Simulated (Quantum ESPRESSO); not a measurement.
# VClO (Pmmn) in Quantum ESPRESSO: a series of runs

The runs below take VClO through phonons, dielectric tensor, with LDA.

Everything below comes from runs of Quantum ESPRESSO 7.5. Logs are shortened: lines on timing, memory, paths and dates and some standing lists are left out, and cuts for length are marked.

### Step 1. The structure

The structure is orthorhombic, space group Pmmn (No. 59). Conventional cell: a = 3.300 Å, b = 3.780 Å, c = 7.910 Å, α = 90.00°, β = 90.00°, γ = 90.00°. V (site symmetry mm2) has 4 O at 1.97 to 2.08 Å as nearest neighbours. Around Cl (site symmetry mm2) lie 2 V at 2.36 Å. O (site symmetry mm2) has 4 V at 1.97 to 2.08 Å as nearest neighbours.

### Step 2. Phonons, LDA, collinear spin, ferromagnetic start

pw.in

```
&CONTROL
  calculation = 'scf'
  prefix = 'pwscf'
  outdir = './tmp'
  pseudo_dir = './pseudo'
  tprnfor = .true.
  tstress = .true.
  disk_io = 'low'
/
&SYSTEM
  ibrav = 0
  celldm(1) = 8
  nat = 6
  ntyp = 3
  ecutwfc = 45
  ecutrho = 360
  nbnd = 39
  occupations = 'smearing'
  smearing = 'fd'
  degauss = 0.00367493
  nspin = 2
  starting_magnetization(1) = 0.1538
  starting_magnetization(2) = 0
  starting_magnetization(3) = 0
/
&ELECTRONS
  conv_thr = 1.2d-09
  electron_maxstep = 120
  mixing_beta = 0.3
/
ATOMIC_SPECIES
V     50.9415 v_lda_v1.4.uspp.F.UPF
Cl    35.4500 cl_lda_v1.4.uspp.F.UPF
O     15.9990 o_lda_v1.2.uspp.F.UPF
CELL_PARAMETERS alat
  0.7795120264081   0.0000000000000   0.0000000000000
  0.0000000000000   0.8928955938857   0.0000000000000
  0.0000000000000   0.0000000000000   1.8684667057237
ATOMIC_POSITIONS crystal
V      0.5000000000    0.0000000000    0.8852000000
V      0.0000000000    0.5000000000    0.1148000000
Cl     0.0000000000    0.0000000000    0.6721000000
Cl     0.5000000000    0.5000000000    0.3279000000
O      0.0000000000    0.0000000000    0.0458000000
O      0.5000000000    0.5000000000    0.9542000000
K_POINTS automatic
6 4 2 1 1 1
```

relax.in

```
&CONTROL
  calculation = 'vc-relax'
  prefix = 'pwscf'
  outdir = './tmp'
  pseudo_dir = './pseudo'
  tprnfor = .true.
  tstress = .true.
  disk_io = 'low'
  nstep = 40
  forc_conv_thr = 0.0001
  etot_conv_thr = 1d-06
/
&SYSTEM
  ibrav = 0
  celldm(1) = 8
  nat = 6
  ntyp = 3
  ecutwfc = 45
  ecutrho = 360
  nbnd = 39
  occupations = 'smearing'
  smearing = 'fd'
  degauss = 0.00367493
  nspin = 2
  starting_magnetization(1) = 0.1538
  starting_magnetization(2) = 0
  starting_magnetization(3) = 0
/
&ELECTRONS
  conv_thr = 1.2d-09
  electron_maxstep = 120
  mixing_beta = 0.3
/
&IONS
  ion_dynamics = 'bfgs'
/
&CELL
  cell_dynamics = 'bfgs'
  press = 0
  press_conv_thr = 0.2
/
ATOMIC_SPECIES
V     50.9415 v_lda_v1.4.uspp.F.UPF
Cl    35.4500 cl_lda_v1.4.uspp.F.UPF
O     15.9990 o_lda_v1.2.uspp.F.UPF
CELL_PARAMETERS alat
  0.7795120264081   0.0000000000000   0.0000000000000
  0.0000000000000   0.8928955938857   0.0000000000000
  0.0000000000000   0.0000000000000   1.8684667057237
ATOMIC_POSITIONS crystal
V      0.5000000000    0.0000000000    0.8852000000
V      0.0000000000    0.5000000000    0.1148000000
Cl     0.0000000000    0.0000000000    0.6721000000
Cl     0.5000000000    0.5000000000    0.3279000000
O      0.0000000000    0.0000000000    0.0458000000
O      0.5000000000    0.5000000000    0.9542000000
K_POINTS automatic
6 4 2 1 1 1
```

scf2.in

```
&CONTROL
  calculation = 'scf'
  prefix = 'pwscf'
  outdir = './tmp'
  pseudo_dir = './pseudo'
  tprnfor = .true.
  tstress = .true.
  disk_io = 'low'
/
&SYSTEM
  ibrav = 0
  celldm(1) = 8
  nat = 6
  ntyp = 3
  ecutwfc = 45
  ecutrho = 360
  nbnd = 39
  occupations = 'smearing'
  smearing = 'fd'
  degauss = 0.00367493
  nspin = 2
  starting_magnetization(1) = 0.1538
  starting_magnetization(2) = 0
  starting_magnetization(3) = 0
/
&ELECTRONS
  conv_thr = 1d-13
  electron_maxstep = 120
  mixing_beta = 0.3
  startingpot = 'file'
  startingwfc = 'file'
/
ATOMIC_SPECIES
V     50.9415 v_lda_v1.4.uspp.F.UPF
Cl    35.4500 cl_lda_v1.4.uspp.F.UPF
O     15.9990 o_lda_v1.2.uspp.F.UPF
CELL_PARAMETERS alat
  0.7614987120522   0.0000000000000   0.0000000000000
  0.0000000000000   0.9022469466283   0.0000000000000
  0.0000000000000   0.0000000000000   1.7328457287687
ATOMIC_POSITIONS crystal
V      0.5000000000    0.0000000000    0.8929106403
V      0.0000000000    0.5000000000    0.1070893597
Cl     0.0000000000    0.0000000000    0.6655378954
Cl     0.5000000000    0.5000000000    0.3344621046
O      0.0000000000    0.0000000000    0.0610536093
O      0.5000000000    0.5000000000    0.9389463907
K_POINTS automatic
6 4 2 1 1 1
```

ph.in

```
phonons of VClO
&INPUTPH
  prefix = 'pwscf'
  outdir = './tmp'
  tr2_ph = 1d-18
  fildyn = 'dyn'
  niter_ph = 90
  alpha_mix(1) = 0.4
/
0.0000000000 0.0000000000 0.0000000000
```

dynmat.in

```
&INPUT
  fildyn = 'dyn'
  asr = 'crystal'
  filout = 'dynmat.disp'
  fileig = 'dynmat.eig'
/
```

Potentials or basis: GBRV 1.5 LDA.

On the command line:

```sh
$ OMP_NUM_THREADS=1 mpirun -n 4 pw.x -nk 2 -in pw.in > pw.out
$ OMP_NUM_THREADS=1 mpirun -n 4 pw.x -nk 2 -in relax.in > relax.out
$ OMP_NUM_THREADS=1 mpirun -n 4 pw.x -nk 2 -in scf2.in > scf2.out
$ OMP_NUM_THREADS=1 mpirun -n 4 ph.x -nk 2 -in ph.in > ph.out
$ OMP_NUM_THREADS=1 mpirun -n 1 dynmat.x -in dynmat.in > dynmat.out
```

pw.out:

```text
This program is part of the open-source Quantum ESPRESSO suite
     for quantum simulation of materials; please cite
         "P. Giannozzi et al., J. Phys.:Condens. Matter 21 395502 (2009);
         "P. Giannozzi et al., J. Phys.:Condens. Matter 29 465901 (2017);
         "P. Giannozzi et al., J. Chem. Phys. 152 154105 (2020);
     in publications or presentations arising from this work. More details at

     Message from routine setup:
     using ibrav=0 with symmetry is DISCOURAGED, use correct ibrav instead

     K-points division:     npool     =       2
     Subspace diagonalization in iterative solution of the eigenvalue problem:
     a serial algorithm will be used

     --------------------
     sticks:   dense  smooth     PW     G-vecs:    dense   smooth      PW
     Min         639     322     91                38429    13588    2129
     Max         640     323     92                38432    13591    2136
     Sum        1279     645    183                76861    27179    4265

     Using Slab Decomposition

     bravais-lattice index     =            0
     lattice parameter (alat)  =       8.0000  a.u.
     unit-cell volume          =     665.8537 (a.u.)^3
     number of atoms/cell      =            6
     number of atomic types    =            3
     number of electrons       =        52.00
     number of Kohn-Sham states=           39
     kinetic-energy cutoff     =      45.0000  Ry
     charge density cutoff     =     360.0000  Ry
     scf convergence threshold =      1.2E-09
     mixing beta               =       0.3000
     number of iterations used =            8  plain     mixing
     Exchange-correlation= SLA  PZ   NOGX NOGC
                           (   1   1   0   0   0   0   0)

     celldm(1)=   8.000000  celldm(2)=   0.000000  celldm(3)=   0.000000
     celldm(4)=   0.000000  celldm(5)=   0.000000  celldm(6)=   0.000000

     crystal axes: (cart. coord. in units of alat)
               a(1) = (   0.779512   0.000000   0.000000 )
               a(2) = (   0.000000   0.892896   0.000000 )
               a(3) = (   0.000000   0.000000   1.868467 )

     reciprocal axes: (cart. coord. in units 2 pi/alat)
               b(1) = (  1.282854  0.000000  0.000000 )
               b(2) = (  0.000000  1.119952  0.000000 )
               b(3) = (  0.000000  0.000000  0.535198 )

     PseudoPot. # 1 for V  read from file:
     v_lda_v1.4.uspp.F.UPF
     Pseudo is Ultrasoft + core correction, Zval = 13.0
     Generated by new atomic code, or converted to UPF format
     Using radial grid of  853 points,  6 beta functions with:
                l(1) =   0
                l(2) =   0
                l(3) =   1
                l(4) =   1
                l(5) =   2
                l(6) =   2
     Q(r) pseudized with  8 coefficients,  rinner =    1.100   1.100   1.100
                                                       1.100   1.100

     PseudoPot. # 2 for Cl read from file:
     cl_lda_v1.4.uspp.F.UPF
     Pseudo is Ultrasoft + core correction, Zval =  7.0
     Generated by new atomic code, or converted to UPF format
     Using radial grid of  909 points,  6 beta functions with:
                l(1) =   0
                l(2) =   0
                l(3) =   1
                l(4) =   1
                l(5) =   2
                l(6) =   2
     Q(r) pseudized with  8 coefficients,  rinner =    1.300   1.300   1.300
                                                       1.300   1.300

     PseudoPot. # 3 for O  read from file:
     o_lda_v1.2.uspp.F.UPF
     Pseudo is Ultrasoft + core correction, Zval =  6.0
     Generated by new atomic code, or converted to UPF format
     Using radial grid of  737 points,  5 beta functions with:
                l(1) =   0
                l(2) =   0
                l(3) =   1
                l(4) =   1
                l(5) =   2
     Q(r) pseudized with  8 coefficients,  rinner =    0.900   0.900   0.900
                                                       0.900   0.900

     atomic species   valence    mass     pseudopotential
     V                13.00    50.94150     V ( 1.00)
     Cl                7.00    35.45000     Cl( 1.00)
     O                 6.00    15.99900     O ( 1.00)

     Starting magnetic structure
     atomic species   magnetization
     V               0.154
     Cl              0.000
     O               0.000

      8 Sym. Ops., with inversion, found ( 4 have fractional translation)

   Cartesian axes

     site n.     atom                  positions (alat units)
         1        V      tau(   1) = (   0.3897560   0.0000000   1.6539667  )
         2        V      tau(   2) = (   0.0000000   0.4464478   0.2145000  )
         3        Cl     tau(   3) = (   0.0000000   0.0000000   1.2557965  )
         4        Cl     tau(   4) = (   0.3897560   0.4464478   0.6126702  )
         5        O      tau(   5) = (   0.0000000   0.0000000   0.0855758  )
         6        O      tau(   6) = (   0.3897560   0.4464478   1.7828909  )

     number of k points=     6  Fermi-Dirac smearing, width (Ry)=  0.0037
                       cart. coord. in units 2pi/alat
        k(    1) = (   0.1069045   0.1399940   0.1337995), wk =   0.1666667
        k(    2) = (   0.1069045   0.4199819   0.1337995), wk =   0.1666667
        k(    3) = (   0.3207135   0.1399940   0.1337995), wk =   0.1666667
        k(    4) = (   0.3207135   0.4199819   0.1337995), wk =   0.1666667
        k(    5) = (   0.5345224   0.1399940   0.1337995), wk =   0.1666667
        k(    6) = (   0.5345224   0.4199819   0.1337995), wk =   0.1666667

     Dense  grid:    76861 G-vectors     FFT dimensions: (  40,  48,  96)

     Smooth grid:    27179 G-vectors     FFT dimensions: (  30,  32,  64)

     Check: negative core charge=   -0.000002
     Generating pointlists ...
     new r_m :   0.1917 (alat units)  1.5335 (a.u.) for type    1
     new r_m :   0.2298 (alat units)  1.8387 (a.u.) for type    2
     new r_m :   0.1917 (alat units)  1.5335 (a.u.) for type    3

     Initial potential from superposition of free atoms

     starting charge      51.9979, renormalised to      52.0000

     negative rho (up, down):  1.500E-02 1.503E-02
     Starting wfcs are   36 randomized atomic wfcs +    3 random wfcs

     Self-consistent Calculation

     iteration #  1     ecut=    45.00 Ry     beta= 0.30
     Davidson diagonalization with overlap
     ethr =  1.00E-02,  avg # of iterations =  6.2

     negative rho (up, down):  1.488E-02 1.541E-02

     total energy              =    -421.54709051 Ry
     estimated scf accuracy    <       1.08226160 Ry

     total magnetization       =     4.00 Bohr mag/cell
     absolute magnetization    =     4.07 Bohr mag/cell
[... 121 lines left out ...]
     iteration # 12     ecut=    45.00 Ry     beta= 0.30
     Davidson diagonalization with overlap
     ethr =  2.06E-11,  avg # of iterations =  1.9

     negative rho (up, down):  1.422E-02 1.743E-02

     Magnetic moment per site  (integrated on atomic sphere of radius R)
     atom   1 (R=0.192)  charge=  9.7586  magn=  1.4927
     atom   2 (R=0.192)  charge=  9.7586  magn=  1.4927
     atom   3 (R=0.230)  charge=  5.1144  magn=  0.0002
     atom   4 (R=0.230)  charge=  5.1144  magn=  0.0002
     atom   5 (R=0.192)  charge=  5.4267  magn= -0.0074
     atom   6 (R=0.192)  charge=  5.4267  magn= -0.0074

     End of self-consistent calculation

 ------ SPIN UP ------------

          k = 0.1069 0.1400 0.1338 (  3401 PWs)   bands (ev):

   -57.7767 -57.7542 -32.0722 -32.0122 -31.9557 -31.8961 -31.8720 -31.8270
   -12.5824 -11.4562  -8.7659  -8.5409  -0.0047   0.6175   1.0606   1.2129
     2.3524   2.9151   3.2401   3.4948   3.5532   3.6995   4.0182   4.0392
     6.5195   6.7499   6.9602   7.1890   7.6188   7.9730   9.0157   9.1749
     9.3536   9.8870  11.9598  13.1201  14.4234  15.2095  16.1193

          k = 0.1069 0.4200 0.1338 (  3400 PWs)   bands (ev):
[... 33 lines left out ...]
   -57.7616 -57.7591 -32.0788 -32.0743 -31.9312 -31.9246 -31.8923 -31.8861
   -11.7084 -11.5748  -8.2537  -8.2265  -0.3553  -0.1502   1.3231   1.5900
     1.7076   1.8173   2.5034   2.5807   2.9774   3.1963   3.6163   3.7451
     6.8584   6.8610   7.2308   7.2882   7.5833   7.6273   9.0233   9.1711
     9.9268   9.9989  13.4541  13.6092  14.7785  14.8300  15.7377

 ------ SPIN DOWN ----------

          k = 0.1069 0.1400 0.1338 (  3401 PWs)   bands (ev):

   -55.8909 -55.8661 -30.3833 -30.3007 -30.1094 -30.0169 -29.9772 -29.9208
   -12.4856 -11.4066  -8.7250  -8.4993   0.3059   0.9098   1.3427   1.5190
     2.6162   3.0630   3.4083   3.6149   3.7161   3.8107   4.1539   4.1598
     8.1419   8.4106   8.4914   8.9535   9.0361   9.3375  10.1312  10.2286
    10.3915  10.9488  12.1761  13.3157  14.7286  15.4488  16.4438

          k = 0.1069 0.4200 0.1338 (  3400 PWs)   bands (ev):
[... 33 lines left out ...]
   -55.8742 -55.8714 -30.3829 -30.3751 -30.0580 -30.0559 -30.0075 -30.0068
   -11.6277 -11.5002  -8.2191  -8.1917  -0.0619   0.1409   1.6153   1.8717
     1.9067   1.9945   2.6982   2.7838   3.1738   3.3862   3.6866   3.8085
     8.3015   8.3047   8.8992   8.9450   9.3184   9.3385  10.1503  10.2924
    10.9281  11.0248  13.7485  13.9102  15.0674  15.1353  16.0360

     the Fermi energy is     7.3909 ev

!    total energy              =    -421.78967654 Ry
     estimated scf accuracy    <          8.7E-10 Ry
     smearing contrib. (-TS)   =      -0.00399837 Ry
     internal energy E=F+TS    =    -421.78567816 Ry

     The total energy is F=E-TS. E is the sum of the following terms:
     one-electron contribution =    -380.19980848 Ry
     hartree contribution      =     207.97655635 Ry
     xc contribution           =     -71.99937743 Ry
     ewald contribution        =    -177.56304860 Ry

     total magnetization       =     4.00 Bohr mag/cell
     absolute magnetization    =     4.13 Bohr mag/cell

     convergence has been achieved in  12 iterations

     negative rho (up, down):  1.422E-02 1.743E-02

     Forces acting on atoms (cartesian axes, Ry/au):

     atom    1 type  1   force =     0.00000000    0.00000000    0.01552747
     atom    2 type  1   force =     0.00000000    0.00000000   -0.01552747
     atom    3 type  2   force =     0.00000000    0.00000000    0.01708848
     atom    4 type  2   force =     0.00000000    0.00000000   -0.01708848
     atom    5 type  3   force =     0.00000000    0.00000000   -0.00333477
     atom    6 type  3   force =     0.00000000    0.00000000    0.00333477

     Total force =     0.032992     Total SCF correction =     0.000064

     Computing stress (Cartesian axis) and pressure

     negative rho (up, down):  1.422E-02 1.743E-02
          total   stress  (Ry/bohr**3)                   (kbar)     P=      -65.57
  -0.00042930   0.00000000   0.00000000          -63.15        0.00        0.00
   0.00000000  -0.00050338   0.00000000            0.00      -74.05        0.00
   0.00000000   0.00000000  -0.00040456            0.00        0.00      -59.51

=------------------------------------------------------------------------------=
   JOB DONE.
=------------------------------------------------------------------------------=
```

Run time: 22 min. Hardware: 4 MPI ranks of Arm Neoverse V1, shared host; peak memory 0.68 GiB.

Results:

| Item | Value |
| --- | --- |
| Free energy | -5738.9313 eV |
| Relaxed volume | 15.05 Å³/atom |
| Relaxed cell | a = 3.224 Å, b = 3.820 Å, c = 7.336 Å, α = 90.00°, β = 90.00°, γ = 90.00° |
| Space group after relaxing (to 0.05 Å) | Pmmn (No. 59) |
| Pressure after relaxing | 0.0 GPa |
| Band gap on the k mesh | none (metal or under the smearing width) |
| Net moment | 4.00 μB per cell |
| Absolute moment | 4.05 μB per cell |
| Site moments | V +1.44; Cl +0.01; O +0.02 μB |
| Valence electrons inside the program's atomic spheres | V 9.76; Cl 5.11; O 5.43 |
| Highest phonon frequency at Γ | 590 cm⁻¹ |
| Most unstable mode | 107i cm⁻¹ |

The path:
```tsv
step	energy change (eV)	largest force (eV/Å)	pressure (GPa)	volume (Å³)
1	0.0000	0.4394	-6.56	98.67
2	-0.1029	0.1606	-2.43	95.41
3	-0.1171	0.1310	0.18	93.59
4	-0.1181	0.1281	0.00	93.65
5	-0.1196	0.1282	-0.16	93.69
6	-0.1218	0.1217	-0.47	93.79
7	-0.1245	0.1525	-0.95	93.95
8	-0.1273	0.2242	-1.65	94.17
9	-0.1275	0.3026	-2.69	94.51
10	-0.1254	0.1719	-1.12	94.00
11	-0.1281	0.2677	-2.18	94.34
12	-0.1214	0.3514	-3.71	94.83
13	-0.1281	0.2691	-2.19	94.35
14	-0.1431	0.2307	-0.65	93.30
15	-0.1543	0.2187	0.76	92.33
16	-0.1662	0.2814	1.65	91.67
17	-0.1799	0.2703	1.69	91.36
18	-0.1878	0.1683	0.63	91.84
19	-0.1909	0.0694	-0.28	92.27
20	-0.1916	0.0392	-0.35	92.23
21	-0.1925	0.0182	-0.27	92.02
22	-0.1929	0.0437	-0.08	91.75
23	-0.1931	0.0508	0.01	91.62
24	-0.1933	0.0543	0.07	91.50
25	-0.1937	0.0559	0.13	91.32
26	-0.1942	0.0541	0.18	91.08
27	-0.1948	0.0460	0.21	90.73
28	-0.1952	0.0256	0.17	90.32
29	-0.1954	0.0159	0.09	90.32
30	-0.1955	0.0082	-0.06	90.40
31	-0.1955	0.0052	-0.06	90.40
32	-0.1955	0.0022	-0.04	90.37
33	-0.1955	0.0008	-0.01	90.33
```

Final structure:
```yaml
crystal:
  lattice:
    - [3.22374, 0.00000, 0.00000]
    - [0.00000, 3.81959, 0.00000]
    - [0.00000, 0.00000, 7.33586]
  atoms:
    - { symbol: V, position: [0.50000, 0.00000, 0.89291] }
    - { symbol: V, position: [0.00000, 0.50000, 0.10709] }
    - { symbol: Cl, position: [0.00000, 0.00000, 0.66554] }
    - { symbol: Cl, position: [0.50000, 0.50000, 0.33446] }
    - { symbol: O, position: [0.00000, 0.00000, 0.06105] }
    - { symbol: O, position: [0.50000, 0.50000, 0.93895] }
```

Levels at points of the mesh, in eV from the Fermi level:
Spin up:
```tsv
k point	band 25	band 26	band 27	band 28	band 29	band 30	band 31	band 32
(0.08, 0.12, 0.25)	-1.19	-0.63	-0.49	-0.14	-0.05	0.25	1.83	2.00
```
Spin down:
```tsv
k point	band 22	band 23	band 24	band 25	band 26	band 27
(0.08, 0.12, 0.25)	-3.65	-3.27	-3.14	0.26	0.74	1.19
```

Phonon frequencies in cm⁻¹ (negative: imaginary):
```tsv
q point	frequencies
(0.000, 0.000, 0.000)	-107 -9 -9 -9 110 125 128 184 260 287 311 330 367 367 390 434 500 590
```

Optical modes at Γ, degenerate ones joined:
| cm⁻¹ | components | symmetry | active in |
| --- | --- | --- | --- |
| 107i | 1 | B2g | Raman |
| 110 | 1 | B2g | Raman |
| 125 | 1 | B3u | IR |
| 128 | 1 | B3g | Raman |
| 184 | 1 | Ag | Raman |
| 260 | 1 | B2u | IR |
| 287 | 1 | B3g | Raman |
| 311 | 1 | B1u | IR |
| 330 | 1 | B2u | IR |
| 367 | 1 | Ag | Raman |
| 367 | 1 | B1u | IR |
| 390 | 1 | Ag | Raman |
| 434 | 1 | B3g | Raman |
| 500 | 1 | B3u | IR |
| 590 | 1 | B2g | Raman |

Caveat: the k mesh is coarse (spacing up to 0.42 Å⁻¹), so the values aren't converged; the mesh is thin for the phonons of a metal; some modes are imaginary; the layers were relaxed without a dispersion term, so their spacing and the soft interlayer modes are unreliable; semilocal functionals often make such compounds metallic where correlation or magnetic order opens a gap, which also shifts bond lengths. With open d or f shells a metallic result of LDA can be an artefact of self-interaction; +U or a hybrid may open a gap.

[end of part 1 of 2]
